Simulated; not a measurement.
Set up this calculation, as the native input.

```
Task                : single point
Functional          : PBEsol
Potentials or basis : built-in PAW
Cutoff              : 420 eV (not typed: the program's choice for these potentials)
k mesh              : 7 × 7 × 7
Occupations         : fermi-dirac, width 0.05 eV
Spin                : collinear spin, random start
Starting moments    : [0.0, 0.0, -0.03, -0.78, 0.0] μB
```

The system is CaFe2As2.

```
As Fe Ca
1.0
     0.00000    2.74760    5.90119
     2.74400    0.00000    5.90119
     2.74400    2.74760    0.00000
As Fe Ca
2 2 1
Direct
  0.12376 0.12376 0.87624
  0.87624 0.87624 0.12376
  0.75000 0.75000 0.75000
  0.25000 0.25000 0.25000
  0.50000 0.50000 0.50000
```

The cell is a database's computed one.

These files were run (other wordings do the same):

input.yaml

```yaml
crystal:
  lattice:
    - [0.0, 2.7476037344, 5.9011939204]
    - [2.7440008356, 0.0, 5.9011939204]
    - [2.7440008356, 2.7476037344, 0.0]
  atoms:
    - { symbol: As, position: [0.1237645, 0.1237645, 0.8762355] }
    - { symbol: As, position: [0.8762355, 0.8762355, 0.1237645] }
    - { symbol: Fe, position: [0.75, 0.75, 0.75], spin: -0.03 }
    - { symbol: Fe, position: [0.25, 0.25, 0.25], spin: -0.78 }
    - { symbol: Ca, position: [0.5, 0.5, 0.5] }
hamiltonian:
  xc: pbesol
  pseudopotentials: { kind: paw }
magnetization:
  spin_polarized: true
kpoints:
  mp_grid: { grid: [7, 7, 7] }
scf:
  occupations: { method: fermi_dirac, width: 0.05 }
output:
  forces: true
  stress: true
  eigenvalues: true
```

Potentials or basis: built-in PAW.

Launch:

```sh
$ dft run input.yaml --threads 2 --pin off --max-ram 5632MiB --backend cpu --events-out ev --progress --plain --runs-dir out
```

It gave:

* Pressure: -5.8 GPa
* Largest force: 0.614 eV/Å
* Band gap on the k mesh: none (metal or under the smearing width)
* Net moment: -4.84 μB per cell
* Absolute moment: 5.20 μB per cell
* Site moments: As +0.03; Fe -2.35; Ca -0.04 μB

Caveat: the PAW data sets come from PBE, with cores solved anew for the run's functional, which leaves a small shift of forces and pressure.

It took 50 s on 2 threads of Intel(R) Xeon(R) Platinum 8375C CPU @ 2.90GHz (Ice Lake), on a shared host, peak memory 0.71 GiB.
